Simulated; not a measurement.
# HfN (Fm-3m): further runs, part 2 of 2

Earlier steps stand in the parts before.

## 3. Single point, RPBE+D3(BJ), spin-orbit coupling, no magnetisation, 11.02 Å³/atom (volume scaled by 0.96)

The input, input.yaml:

```yaml
crystal:
  lattice:
    - [0.0, 2.2255097759, 2.2255097759]
    - [2.2255097759, 0.0, 2.2255097759]
    - [2.2255097759, 2.2255097759, 0.0]
  atoms:
    - { symbol: Hf, position: [0.0, 0.0, 0.0] }
    - { symbol: "N", position: [0.5, 0.5, 0.5] }
kpoints:
  mp_grid: { grid: [8, 8, 8] }
scf:
  occupations: { method: gaussian, width: 0.15 }
hamiltonian:
  xc: rpbe
  dispersion: d3bj
  pseudopotentials: { kind: all_electron, lapw: { basis_error: 0.0005 } }
magnetization:
  noncollinear: true
  spin_orbit: true
output:
  forces: true
  stress: true
  eigenvalues: true
```

Potentials or basis: all-electron LAPW, relativistic spinors.

Launch:

```sh
dft run input.yaml --threads 1 --pin off --max-ram 2560MiB --backend cpu --events-out ev --progress --plain --runs-dir out
```

Wall time 44 s (1 thread of Intel Xeon 6975P-C (Granite Rapids), shared host); peak memory 0.56 GiB.

The run converged. Its results:

```
Free energy            : -412293.4824 eV
Pressure               : -13.1 GPa
Band gap on the k mesh : none (metal or under the smearing width)
```

Caveat: the k mesh is thin for a metal, which can move the energy by tens of meV per atom; pairwise dispersion overbinds metals, which lowers pressure and volume.

## 4. Single point, RPBE+D3(BJ), spin-orbit coupling, no magnetisation, 11.25 Å³/atom (volume scaled by 0.98)

Edit input.yaml of step 3 so:

```diff
@@ -2,5 +2,5 @@
   lattice:
-    - [0.0, 2.2255097759, 2.2255097759]
-    - [2.2255097759, 0.0, 2.2255097759]
-    - [2.2255097759, 2.2255097759, 0.0]
+    - [0.0, 2.2408586042, 2.2408586042]
+    - [2.2408586042, 0.0, 2.2408586042]
+    - [2.2408586042, 2.2408586042, 0.0]
   atoms:
```

Launch:

```sh
dft run input.yaml --threads 1 --pin off --max-ram 2560MiB --backend cpu --events-out ev --progress --plain --runs-dir out
```

Wall time 43 s (1 thread of Intel Xeon 6975P-C (Granite Rapids), shared host); peak memory 0.56 GiB.

The run converged. Its results:

```
Free energy            : -412293.4363 eV
Pressure               : -18.9 GPa
Band gap on the k mesh : none (metal or under the smearing width)
```

Caveat: the k mesh is thin for a metal, which can move the energy by tens of meV per atom; pairwise dispersion overbinds metals, which lowers pressure and volume.

## 5. Single point, RPBE+D3(BJ), spin-orbit coupling, no magnetisation, 11.48 Å³/atom

Edit input.yaml of step 4 so:

```diff
@@ -2,5 +2,5 @@
   lattice:
-    - [0.0, 2.2408586042, 2.2408586042]
-    - [2.2408586042, 0.0, 2.2408586042]
-    - [2.2408586042, 2.2408586042, 0.0]
+    - [0.0, 2.256, 2.256]
+    - [2.256, 0.0, 2.256]
+    - [2.256, 2.256, 0.0]
   atoms:
```

Launch:

```sh
dft run input.yaml --threads 1 --pin off --max-ram 2560MiB --backend cpu --events-out ev --progress --plain --runs-dir out
```

Wall time 44 s (1 thread of Intel Xeon 6975P-C (Granite Rapids), shared host); peak memory 0.56 GiB.

The run converged. Its results:

```yaml
Free_energy: -412293.3746 eV
Pressure: -24.1 GPa
Band_gap_on_the_k_mesh: none (metal or under the smearing width)
```

Caveat: the k mesh is thin for a metal, which can move the energy by tens of meV per atom; pairwise dispersion overbinds metals, which lowers pressure and volume.

## 6. Single point, RPBE+D3(BJ), spin-orbit coupling, no magnetisation, 11.71 Å³/atom (volume scaled by 1.02)

Edit input.yaml of step 5 so:

```diff
@@ -2,5 +2,5 @@
   lattice:
-    - [0.0, 2.256, 2.256]
-    - [2.256, 0.0, 2.256]
-    - [2.256, 2.256, 0.0]
+    - [0.0, 2.2709408328, 2.2709408328]
+    - [2.2709408328, 0.0, 2.2709408328]
+    - [2.2709408328, 2.2709408328, 0.0]
   atoms:
```

Potentials or basis: all-electron LAPW, relativistic spinors.

Launch:

```sh
dft run input.yaml --threads 1 --pin off --max-ram 2560MiB --backend cpu --events-out ev --progress --plain --runs-dir out
```

It took 42 s on 1 thread of Intel Xeon 6975P-C (Granite Rapids), shared host; peak memory 0.57 GiB.

It converged, with:

| Property | Result |
| --- | --- |
| Free energy | -412293.2988 eV |
| Pressure | -28.7 GPa |
| Band gap on the k mesh | none (metal or under the smearing width) |

Caveat: the k mesh is thin for a metal, which can move the energy by tens of meV per atom; pairwise dispersion overbinds metals, which lowers pressure and volume.

## 7. Single point, RPBE+D3(BJ), spin-orbit coupling, no magnetisation, 11.94 Å³/atom (volume scaled by 1.04)

Edit input.yaml of step 6 so:

```diff
@@ -2,5 +2,5 @@
   lattice:
-    - [0.0, 2.2709408328, 2.2709408328]
-    - [2.2709408328, 0.0, 2.2709408328]
-    - [2.2709408328, 2.2709408328, 0.0]
+    - [0.0, 2.285687615, 2.285687615]
+    - [2.285687615, 0.0, 2.285687615]
+    - [2.285687615, 2.285687615, 0.0]
   atoms:
```

Launch:

```sh
dft run input.yaml --threads 1 --pin off --max-ram 2560MiB --backend cpu --events-out ev --progress --plain --runs-dir out
```

Wall time 42 s (1 thread of Intel Xeon 6975P-C (Granite Rapids), shared host); peak memory 0.56 GiB.

Results (log left out):

```yaml
Free_energy: -412293.2106 eV
Pressure: -32.8 GPa
Band_gap_on_the_k_mesh: none (metal or under the smearing width)
```

Caveat: the k mesh is thin for a metal, which can move the energy by tens of meV per atom; pairwise dispersion overbinds metals, which lowers pressure and volume.

## 8. Single point, RPBE+D3(BJ), spin-orbit coupling, no magnetisation, 12.17 Å³/atom (volume scaled by 1.06)

Edit input.yaml of step 7 so:

```diff
@@ -2,5 +2,5 @@
   lattice:
-    - [0.0, 2.285687615, 2.285687615]
-    - [2.285687615, 0.0, 2.285687615]
-    - [2.285687615, 2.285687615, 0.0]
+    - [0.0, 2.3002465274, 2.3002465274]
+    - [2.3002465274, 0.0, 2.3002465274]
+    - [2.3002465274, 2.3002465274, 0.0]
   atoms:
```

Launch:

```sh
dft run input.yaml --threads 1 --pin off --max-ram 2560MiB --backend cpu --events-out ev --progress --plain --runs-dir out
```

Run time: 41 s. Hardware: 1 thread of Intel Xeon 6975P-C (Granite Rapids), shared host; peak memory 0.56 GiB.

Results (log left out):

* Free energy: -412293.1111 eV
* Pressure: -36.5 GPa
* Band gap on the k mesh: none (metal or under the smearing width)

Caveat: the k mesh is thin for a metal, which can move the energy by tens of meV per atom; pairwise dispersion overbinds metals, which lowers pressure and volume.

## 9. Equation of state, RPBE+D3(BJ), spin-orbit coupling, no magnetisation

Potentials or basis: all-electron LAPW, relativistic spinors.

This step only gathers the single runs of the series.

What came out:

* Equilibrium volume: 10.58 Å³/atom (rough: see the caveat)
* Bulk modulus: 349 GPa (rough)

Energy against volume, from the lowest point:
| volume (Å³/atom) | energy (meV/atom) |
| --- | --- |
| 10.793 | 0.00 |
| 11.023 | 14.28 |
| 11.252 | 37.30 |
| 11.482 | 68.16 |
| 11.712 | 106.03 |
| 11.941 | 150.17 |
| 12.171 | 199.92 |

Caveat: the minimum lies near or beyond the end of the volumes run.

## 10. Optical spectrum, Slater exchange only

The input, input.yaml:

```yaml
crystal:
  lattice: { a: 4.512, b: 4.512, c: 4.512, alpha: 90.0, beta: 90.0, gamma: 90.0 }
  space_group: 225
  setting: { hermann_mauguin: Fm-3m }
  reduce_to_primitive: true
  atoms:
    - { symbol: Hf, position: [0.0, 0.0, 0.0] }
    - { symbol: "N", position: [0.5, 0.0, 0.0] }
kpoints:
  mp_grid: { grid: [10, 10, 10] }
scf:
  occupations: { method: fermi_dirac, width: 0.05 }
hamiltonian:
  xc: { exchange: slater, correlation: none }
  pseudopotentials: { kind: all_electron, lapw: { basis_error: 0.002 } }
output:
  eigenvalues: true
  optics:
    e_range: [0, 14]
    de: 0.1
    sigma: 0.2
    nscf_kmesh: { grid: [15, 15, 15] }
```

Potentials or basis: all-electron LAPW, scalar-relativistic.

Launch:

```sh
dft run input.yaml --threads 1 --pin off --max-ram 2560MiB --backend cpu --events-out ev --progress --plain --runs-dir out
```

The log of the run:

```text
Warning: RAYON_NUM_THREADS=1 ignored (pool sized by the plan → 1); use --threads N
crystal.space_group: 225 is read as Fm-3m: the typed cell holds Hf4N4 (Hf 4a, N 4b). Least distances (Å): Hf–Hf 3.190, Hf–N 2.256, N–N 3.190
crystal.space_group generates its sites in this order, which a site index counts, at these fractional coordinates of the primitive cell where crystal.reduce_to_primitive is true, and else of the cell that is read (crystal.supercell repeats the list replica by replica, and crystal.defects acts on that): 0: Hf [0.000000, 0.000000, 0.000000]; 1: N [0.500000, 0.500000, 0.500000];
LAPW: plane waves up to 9.109 Å⁻¹, error target 2.0e-3 eV per atom; small_component_spin mean_spin; N in spheres of 0.951 Å, 7 of its electrons in bands, Dirac shells []; Hf in spheres of 1.305 Å, 42 of its electrons in bands, Dirac shells [] (how accurate: hamiltonian.pseudopotentials.lapw.basis_error, Limitations)
[... 53 lines left out ...]
  k-point 0: bands = ["-348.1340", "-347.2024", "-347.2024", "-347.2024", "-175.6014", "-175.6014", "-175.5986", "-175.5986", "-175.5986", "-36.8155", "-5.2799", "-5.2799", "-5.2799", "8.2656", "13.3122", "13.3122", "13.3122", "13.3509", "13.4569", "13.4569", "13.4569", "22.7224", "22.7224", "22.7224", "25.1475", "25.1475", "25.1475", "27.4647", "27.5059", "27.5059"]
  k-point 1: bands = ["-348.1340", "-347.2024", "-347.2024", "-347.2024", "-175.6014", "-175.6014", "-175.5986", "-175.5986", "-175.5986", "-36.8093", "-5.3858", "-5.2887", "-5.2887", "8.4990", "13.3139", "13.3212", "13.3212", "13.3562", "13.4493", "13.4493", "13.4572", "21.7718", "22.1392", "22.1392", "25.4136", "25.4867", "25.4867", "28.1552", "28.2676", "28.2676"]
  k-point 2: bands = ["-348.1340", "-347.2024", "-347.2024", "-347.2024", "-175.6014", "-175.6014", "-175.5986", "-175.5986", "-175.5986", "-36.7933", "-5.6522", "-5.3116", "-5.3116", "9.1219", "13.3268", "13.3456", "13.3456", "13.3715", "13.4307", "13.4307", "13.4580", "20.0730", "21.0903", "21.0903", "25.8333", "26.3197", "26.3197", "29.5819", "29.9627", "29.9627"]
  k-point 46: bands = ["-348.1340", "-347.2024", "-347.2024", "-347.2024", "-175.6014", "-175.6014", "-175.5986", "-175.5986", "-175.5986", "-36.7297", "-5.9444", "-5.7865", "-5.6407", "9.9426", "13.3670", "13.3784", "13.3837", "13.4060", "13.4082", "13.4347", "13.4652", "19.6608", "20.0984", "20.2351", "25.5440", "27.8936", "31.0497", "31.1619", "31.8891", "35.4845"]
```

optics.tsv:

```text
[... 174 lines left out ...]
14.000000	1.975492e0	1.975492e0	1.975492e0	6.938894e-17	3.307539e-16	9.020562e-17	-3.455160e-1	-3.455160e-1	-3.455160e-1	-6.259438e-17	-2.439709e-16	-1.703571e-16	1.975492e0	1.975492e0	1.975492e0	6.938894e-17	3.307539e-16	9.020562e-17	-7.063203e-1	-7.063203e-1	-7.063203e-1	-6.891757e-17	-2.848856e-16	-1.763083e-16	4.488268e-1	4.488268e-1	4.488268e-1
```

Wall time 78 s (1 thread of Intel Xeon 6975P-C (Granite Rapids), shared host); peak memory 0.56 GiB.

Results:

```
Free energy            : -411274.7545 eV
Band gap on the k mesh : none (metal or under the smearing width)
```

Dielectric function (mean over the directions given):
| energy (eV) | real part | imaginary part |
| --- | --- | --- |
| 0.30 | -108.93 | 153.24 |
| 1.00 | -3.31 | 0.27 |
| 1.70 | 3.62 | 1.21 |
| 2.40 | 5.20 | 0.66 |
| 3.10 | 7.21 | 1.17 |
| 3.90 | 7.48 | 2.74 |
| 4.60 | 9.31 | 2.15 |
| 5.30 | 9.84 | 6.85 |
| 6.00 | 7.26 | 8.30 |
| 6.70 | 4.98 | 8.63 |
| 7.50 | 3.22 | 6.75 |
| 8.20 | 2.55 | 7.66 |
| 8.90 | 1.34 | 6.88 |
| 9.60 | 0.92 | 6.28 |
| 10.30 | -0.24 | 6.37 |
| 11.10 | -0.10 | 6.38 |
| 11.80 | -2.31 | 5.23 |
| 12.50 | -2.71 | 2.09 |
| 13.20 | -0.62 | 2.13 |
| 14.00 | -0.35 | 1.98 |

Caveat: local fields are left out; spectra need much finer meshes, so this one isn't converged; independent-particle spectra lack excitons; the intraband (Drude) part of a metal's response may be missing. The run has no spin-orbit coupling, so splittings on Hf are missing.
